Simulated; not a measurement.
Input and command of a plane-wave DFT calculation:

```yaml
crystal:
  lattice:
    - [0.0, 3.1773464158, 3.1773464158]
    - [3.1773464158, 0.0, 3.1773464158]
    - [3.1773464158, 3.1773464158, 0.0]
  atoms:
    - { symbol: Cu, position: [0.5, 0.5, 0.5] }
    - { symbol: Cu, position: [0.75, 0.75, 0.75] }
    - { symbol: Cu, position: [0.25, 0.25, 0.25] }
    - { symbol: Sn, position: [0.0, 0.0, 0.0] }
basis:
  ecutwfc: 420
kpoints:
  mp_grid: { grid: [14, 14, 14] }
hamiltonian:
  xc: pbesol
scf:
  occupations: { method: gaussian, width: 0.15 }
output:
  forces: true
  stress: true
  eigenvalues: true
```

```bash
dft run input.yaml --threads 2 --pin off --max-ram 5120MiB --backend cpu --events-out ev --progress --plain --runs-dir out
```

Processor: Arm Neoverse V2, 2 threads, on a host shared with other jobs.

Problem. Estimate time, memory and problem size.

Solution. About 7.4 s on 2 threads of Arm Neoverse V2 (shared host), peak memory 0.49 GiB. It solves 43 bands at 104 k points (the mesh reduced by symmetry) with about 1243 plane waves, in 8 SCF iterations.
